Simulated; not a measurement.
# WO3 (P6/mmm): band structure with BLYP

Aim: the band structure of WO3 with BLYP.

All numbers are computed with an electronic-structure code; they aren't measurements. Logs are shortened: lines on timing, memory, paths and dates and some standing lists are left out, and cuts for length are marked.

## Step 1: Starting point

The structure is hexagonal, space group P6/mmm (No. 191). The conventional cell has a = 7.298 Å, b = 7.298 Å, c = 3.899 Å, α = 90.00°, β = 90.00°, γ = 120.00°. W (site symmetry mmm) has 6 O at 1.89 to 1.95 Å as nearest neighbours. Around O (site symmetry mm2) lie 2 W at 1.89 Å. Around O (site symmetry mmm) lie 2 W at 1.95 Å.

## Step 2: Band structure, BLYP

Input file input.yaml:

```yaml
crystal:
  lattice:
    - [7.298, 0.0, 0.0]
    - [-3.649, 6.3202533968, 0.0]
    - [0.0, 0.0, 3.899]
  atoms:
    - { symbol: W, position: [0.0, 0.5, 0.0] }
    - { symbol: W, position: [0.5, 0.5, 0.0] }
    - { symbol: W, position: [0.5, 0.0, 0.0] }
    - { symbol: O, position: [0.424, 0.212, 0.0] }
    - { symbol: O, position: [0.212, 0.788, 0.0] }
    - { symbol: O, position: [0.788, 0.576, 0.0] }
    - { symbol: O, position: [0.576, 0.788, 0.0] }
    - { symbol: O, position: [0.788, 0.212, 0.0] }
    - { symbol: O, position: [0.212, 0.424, 0.0] }
    - { symbol: O, position: [0.0, 0.5, 0.5] }
    - { symbol: O, position: [0.5, 0.5, 0.5] }
    - { symbol: O, position: [0.5, 0.0, 0.5] }
hamiltonian:
  xc: blyp
  pseudopotentials: { kind: paw }
kpoints:
  mp_grid: { grid: [4, 4, 7] }
  band_path:
    path:
      - [[0.0, 0.0, 0.0], [0.5, 0.0, 0.0], [0.3333333333, 0.3333333333, 0.0], [0.0, 0.0, 0.0], [0.0, 0.0, 0.5], [0.5, 0.0, 0.5], [0.3333333333, 0.3333333333, 0.5], [0.0, 0.0, 0.5]]
      - [[0.5, 0.0, 0.5], [0.5, 0.0, 0.0]]
      - [[0.3333333333, 0.3333333333, 0.0], [0.3333333333, 0.3333333333, 0.5]]
    npoints: 10
scf:
  occupations: { method: fermi_dirac, width: 0.05 }
  n_extra_bands: 30
output:
  forces: true
  stress: true
  eigenvalues: true
  fatbands: false
```

Potentials or basis: built-in PAW.

Launch:

```sh
$ dft run input.yaml --threads 4 --pin off --max-ram 11264MiB --backend cpu --events-out ev --progress --plain --runs-dir out
```

What it wrote:

```text
Warning: RAYON_NUM_THREADS=4 ignored (pool sized by the plan → 4); use --threads N
scf.n_extra_bands = 30 over 48 filled bands (N_el = 96.0): the run solves 78 bands
Engine: dft, aarch64-unknown-linux-gnu
Pseudopotentials: kind: paw
Pseudopotential: W, paw, valence charge 14, recommended cutoff 420 eV (normal), W.paw
Pseudopotential: O, paw, valence charge 6, recommended cutoff 420 eV (normal), O.paw
Functional definition: BLYP
  parameter beta = 0.0042
  parameter a = 0.04918
  parameter b = 0.132
  parameter c = 0.2533
  parameter d = 0.349
  exchange = b88_x(beta = beta)
  correlation = lyp_c(a = a, b = b, c = c, d = d)
Crystal: 12 atoms, lattice volume = 179.842 Å³
Basis set: ecut = 420 eV, 3493 PW (Γ), exchange–correlation on 100×100×54 points (8 copies of the dense FFT grid, shifted against one another)
Bands: 78, of which v1, the nominal top of the filled ones, is band 48 counted from 1 (47 counted from 0)
Symmetry: 24 space group operations
Space group: P6/mmm (ITA 191), of the structure as read, at distance tolerance 5.6e-5 Å
k-points: 16 of 112
Non-local potential: W, projectors of the file, l = 0: 3, l = 1: 2, l = 2: 2, l = 3: 1
Non-local potential: O, projectors of the file, l = 0: 2, l = 1: 2, l = 2: 1
PAW form: soft (Blöchl's): semilocal exchange-correlation on the pseudo side does not see the compensation charge
PAW frozen core: W, regenerated for the run's functional, and the local potential with it (the file was generated under x = pbe(κ = 0.804, μ = 0.2195149727645171), c = pbe(β = 0.06672455060314922))
PAW frozen core: O, regenerated for the run's functional, and the local potential with it (the file was generated under x = pbe(κ = 0.804, μ = 0.2195149727645171), c = pbe(β = 0.06672455060314922))
PAW one-centre angular grid: W, 590 points (default); XC on 64 Gauss nodes
PAW one-centre angular grid: O, 110 points (default); XC on 64 Gauss nodes
Initial density: superposition of atomic densities (neutral atoms: chi_scale 0, normalization atom), corrected by the library's trained network
Initial wavefunctions: pseudopotential atomic-orbital guess
Functional: x = b88, c = lyp
SCF iter   1: F=—  HF=-36356.057176 eV  |F-HF|=—  |Δ(HF+E_count)|=         —  Δρ=1.95e-2  dr2=5.34e-1  ethr=1.77e-3  ⟨swp⟩=6.0  Hψ=5454  notcnv=0  defer=97
preconditioner: auto → Resta (q_TF=auto, 2.457 Å⁻¹)  ε∞=3.1  [insulator: Δε(μ)=0.972 eV  Ē_g=16.151 eV  σ=0.050 eV  W_gap=1.00  n_scr=44 (ndim 8)  ℏωp=23.5 eV  f_vac=0.258  D(μ)=0.00/eV (n_scr^D=0)  ε∞_Penn≈3.1  vacuum switching on, ρ_ref=1.9e-2 e/Å³]
SCF iter   2: F=—  HF=-36355.973816 eV  |F-HF|=—  |Δ(HF+E_count)|=   8.34e-2  Δρ=9.26e-3  dr2=1.69e-1  ethr=5.56e-4  ⟨swp⟩=2.0  Hψ=1943  notcnv=0  defer=336
SCF iter   3: F=—  HF=-36355.940835 eV  |F-HF|=—  |Δ(HF+E_count)|=   3.30e-2  Δρ=1.68e-3  dr2=2.45e-3  ethr=1.76e-4  ⟨swp⟩=2.0  Hψ=1488  notcnv=0  defer=336
SCF iter   4: F=—  HF=-36355.940734 eV  |F-HF|=—  |Δ(HF+E_count)|=   1.01e-4  Δρ=5.35e-4  dr2=4.81e-4  ethr=2.55e-6  ⟨swp⟩=2.0  Hψ=1632  notcnv=0  defer=336
SCF iter   5: F=—  HF=-36355.940688 eV  |F-HF|=—  |Δ(HF+E_count)|=   4.62e-5  Δρ=2.31e-4  dr2=9.47e-5  ethr=5.01e-7  ⟨swp⟩=2.0  Hψ=1420  notcnv=0  defer=336
SCF iter   6: F=—  HF=-36355.941447 eV  |F-HF|=—  |Δ(HF+E_count)|=   7.59e-4  Δρ=5.44e-5  dr2=7.58e-6  ethr=9.87e-8  ⟨swp⟩=2.0  Hψ=1286  notcnv=0  defer=336
SCF iter   7: F=—  HF=-36355.941446 eV  |F-HF|=—  |Δ(HF+E_count)|=   1.05e-6  Δρ=1.02e-5  dr2=2.30e-7  ethr=7.89e-9  ⟨swp⟩=2.1  Hψ=1273  notcnv=0  defer=336
SCF iter   8: F=-36355.941446 eV  HF=-36355.941446 eV  |F-HF|=7.86e-10  |Δ(HF+E_count)|=   3.15e-8  Δρ=1.27e-6  dr2=2.62e-9  ethr=1.04e-10  ⟨swp⟩=13.1  Hψ=6865  notcnv=0
SCF 1 converged in 8 iterations: F = -36355.941446 eV  dr2 = 2.62e-9
NSCF: frozen V_eff on 93 k-points
SCF converged after 8 iterations
Free energy (F): -36355.941446 eV
Harris-Foulkes:  -36355.941446 eV  (|F-HF|=7.86e-10)
Internal energy: -36355.941339 eV  (E = F + TS)
E sigma→0 (E₀):  -36355.941392 eV
Entropy (-TS):   -0.000107 eV (-0.009 meV/atom)
Fermi energy:    5.595226 eV
--- Per-component energies (eV) ---
  E_band       = -1131.868449
  E_kinetic    = 2913.469272
  E_local      = -10064.158318  (includes V_loc(G=0)·N_el)
  E_nonlocal   = 429.420657
  E_hartree    = 3906.762374
  E_xc         = -1439.866025
  E_vxc        = -1528.121920  (∫ρ·V_xc dr)
  E_paw        = -27216.780467  (= ΣΔE_a)
  E_vpaw       = -696.026994  (= ΣTr[D̂ρ^β])
  E_aug_tail   = 0.022584  (compensation charges beyond the density's cutoff)
  E_ewald      = -4885.406227
  E_core_change = 0.594810  (= ΣΔE_core)
  E_smearing   = -0.000107  (= −TS)
  E_closure    = -0.000000  (closes the sum)
  Σ components = -36355.941446   (vs F -36355.941446, Δ=0.00e0)
--- Forces (eV/Å), atoms counted from 1 ---
  atom   1  W      0.00000000     0.00000000     0.00000000
  atom   2  W     -0.00000000    -0.00000000     0.00000000
  atom   3  W      0.00000000    -0.00000000     0.00000000
  atom   4  O     -0.21737400    -0.12550094     0.00000000
  atom   5  O     -0.21737400     0.12550094     0.00000000
  atom   6  O      0.00000000     0.25100188     0.00000000
  atom   7  O      0.21737400     0.12550094     0.00000000
  atom   8  O      0.21737400    -0.12550094     0.00000000
  atom   9  O      0.00000000    -0.25100188     0.00000000
  atom  10  O      0.00000000     0.00000000     0.00000000
  atom  11  O      0.00000000     0.00000000     0.00000000
  atom  12  O     -0.00000000     0.00000000     0.00000000
  max |Σ_I F_I| component: 5.55e-17 eV/Å
--- Stress (GPa, compression-positive) ---
       13.969977       0.000000       0.000000
        0.000000      13.969977       0.000000
        0.000000       0.000000      -4.552101
  P = ⅓ Tr σ = 7.7960 GPa (77.960 kbar)
--- Band table (eV; the first three rows and the last of 16) ---
  k-point 0: bands = ["-69.6528", "-69.6512", "-69.6512", "-33.9603", "-33.9402", "-33.9402", "-33.8611", "-33.8262", "-33.8262", "-33.7617", "-33.7536", "-33.7536", "-13.2756", "-12.7663", "-12.7663", "-12.0445", "-12.0445", "-12.0290", "-11.2858", "-11.2040", "-11.2040", "-1.9071", "-1.7023", "-1.7023", "-0.5214", "1.3612", "1.5670", "1.5670", "2.0248", "2.3548", "2.4685", "2.4762", "2.4762", "2.7026", "2.7026", "2.7922", "2.7922", "3.6316", "3.6316", "3.7701", "3.9295", "3.9295", "4.0147", "4.0147", "4.1720", "4.3304", "4.3680", "4.3680", "5.9081", "6.0159", "6.0159", "7.7010", "7.7010", "9.3185", "9.4227", "9.4227", "9.6083", "11.1338", "11.1338", "11.1517", "12.0116", "13.3378", "13.3378", "15.3524", "16.0347", "16.0347", "16.3110", "17.4201", "17.4201", "17.4951", "19.3801", "19.6252", "20.2695", "21.2416", "21.5809", "21.9071", "21.9071", "22.0177"]
  k-point 1: bands = ["-69.6528", "-69.6512", "-69.6512", "-33.9598", "-33.9397", "-33.9397", "-33.8607", "-33.8258", "-33.8258", "-33.7714", "-33.7633", "-33.7633", "-13.2396", "-12.7473", "-12.7473", "-11.8638", "-11.8601", "-11.8601", "-11.2803", "-11.1989", "-11.1989", "-1.9053", "-1.7007", "-1.7007", "-0.5082", "0.8594", "1.1249", "1.1249", "1.5081", "1.9732", "1.9732", "2.3453", "2.4781", "2.4781", "2.6793", "2.7210", "2.7210", "3.5457", "3.7128", "3.7184", "3.7184", "3.7683", "3.7683", "3.9638", "3.9638", "4.1192", "4.1355", "4.1355", "6.7432", "6.8228", "6.8228", "7.7078", "7.7078", "9.4635", "9.5630", "9.5630", "9.8594", "11.9019", "11.9346", "11.9346", "12.3690", "13.6995", "13.6995", "15.3068", "16.1807", "16.1807", "16.4260", "17.4973", "17.5803", "17.5803", "18.1588", "19.2266", "21.2541", "21.5282", "21.7088", "21.7641", "21.7641", "21.7866"]
  k-point 2: bands = ["-69.6527", "-69.6511", "-69.6511", "-33.9586", "-33.9386", "-33.9386", "-33.8597", "-33.8247", "-33.8247", "-33.7933", "-33.7850", "-33.7850", "-13.1776", "-12.7198", "-12.7198", "-11.4286", "-11.3834", "-11.3834", "-11.2679", "-11.1874", "-11.1874", "-1.9015", "-1.7012", "-1.7012", "-0.4797", "0.0888", "0.1795", "0.2722", "0.2722", "0.4775", "0.4775", "2.2981", "2.4292", "2.4292", "2.7331", "2.7331", "2.8166", "2.9438", "3.0001", "3.0623", "3.0623", "3.5547", "3.5547", "3.9530", "3.9530", "4.7493", "4.8198", "4.8198", "7.7195", "7.7195", "8.0104", "8.0690", "8.0690", "9.8997", "9.9830", "9.9830", "10.0120", "12.5763", "12.5763", "12.8093", "13.7910", "15.1215", "15.2472", "15.2472", "16.5946", "16.5946", "16.7679", "16.9663", "17.5019", "17.8894", "17.8894", "18.7602", "20.0987", "20.2399", "20.2399", "21.2497", "21.4487", "21.4487"]
  k-point 15: bands = ["-69.6522", "-69.6516", "-69.6511", "-33.9306", "-33.9263", "-33.8934", "-33.8925", "-33.8602", "-33.8382", "-33.8080", "-33.8051", "-33.8023", "-12.8056", "-12.5710", "-12.0892", "-12.0853", "-11.4924", "-11.4814", "-10.9804", "-10.9546", "-10.9286", "-1.2926", "-1.2513", "-1.0651", "-1.0162", "-0.8417", "0.0980", "0.1059", "0.2321", "0.3705", "0.4098", "0.7308", "0.7630", "0.9970", "1.4823", "1.6749", "1.9854", "2.1210", "2.2650", "3.7493", "3.7928", "4.0154", "4.0992", "4.3138", "4.6751", "4.6911", "5.0636", "5.0706", "7.8443", "8.8392", "9.0202", "9.0839", "9.5040", "9.5143", "9.5887", "10.1086", "10.1429", "13.2777", "13.8204", "14.4515", "15.1389", "15.3801", "15.6492", "16.1197", "16.1572", "16.3955", "16.5163", "16.6024", "16.8949", "17.6814", "17.9333", "19.2040", "19.2231", "19.9689", "20.0055", "20.2423", "21.0049", "21.2034"]
```

It took 23 s on 4 threads of Arm Neoverse N1, shared host; peak memory 0.93 GiB.

Results:

| Item | Value |
| --- | --- |
| Free energy | -36355.9414 eV |
| Pressure | 7.8 GPa |
| Largest force | 0.251 eV/Å |
| Band gap on the k mesh | 0.71 eV, indirect (least direct gap 1.54 eV) |
| Band gap along the path | 0.67 eV, indirect (least direct gap 1.54 eV) |

Forces on the atoms (eV/Å):
```
W    0.000  0.000  0.000
W    0.000  0.000  0.000
W    0.000  0.000  0.000
O   -0.217 -0.126  0.000
O   -0.217  0.126  0.000
O    0.000  0.251  0.000
O    0.217  0.126  0.000
O    0.217 -0.126  0.000
O    0.000 -0.251  0.000
O    0.000  0.000  0.000
O    0.000  0.000  0.000
O    0.000  0.000  0.000
```

Levels at the corners of the path, in eV from the valence-band top:
| point | band 45 | band 46 | band 47 | band 48 | band 49 | band 50 | band 51 | band 52 |
| --- | --- | --- | --- | --- | --- | --- | --- | --- |
| Γ | -1.07 | -0.91 | -0.87 | -0.87 | 0.67 | 0.78 | 0.78 | 2.46 |
| M | -1.15 | -0.89 | -0.86 | -0.81 | 0.74 | 2.59 | 2.66 | 2.67 |
| K | -1.28 | -1.06 | -1.06 | -0.67 | 1.79 | 1.79 | 1.98 | 2.49 |
| Γ | -1.07 | -0.91 | -0.87 | -0.87 | 0.67 | 0.78 | 0.78 | 2.46 |
| A | -1.28 | -0.08 | 0.00 | 0.00 | 2.49 | 2.49 | 3.77 | 3.81 |
| L | -0.57 | -0.53 | -0.43 | -0.03 | 2.71 | 3.57 | 3.80 | 4.19 |
| H | -0.81 | -0.30 | -0.21 | -0.21 | 2.55 | 4.00 | 4.00 | 4.04 |
| A | -1.28 | -0.08 | 0.00 | 0.00 | 2.49 | 2.49 | 3.77 | 3.81 |
| L | -0.57 | -0.53 | -0.43 | -0.03 | 2.71 | 3.57 | 3.80 | 4.19 |
| M | -1.15 | -0.89 | -0.86 | -0.81 | 0.74 | 2.59 | 2.66 | 2.67 |
| K | -1.28 | -1.06 | -1.06 | -0.67 | 1.79 | 1.79 | 1.98 | 2.49 |
| H | -0.81 | -0.30 | -0.21 | -0.21 | 2.55 | 4.00 | 4.00 | 4.04 |

Caveat: the pressure holds a Pulay correction of +0.7 GPa for the finite cutoff; spin-orbit coupling is left out, which moves the levels of the heavy elements; the PAW data sets come from PBE, with cores solved anew for the run's functional, which leaves a small shift of forces and pressure.
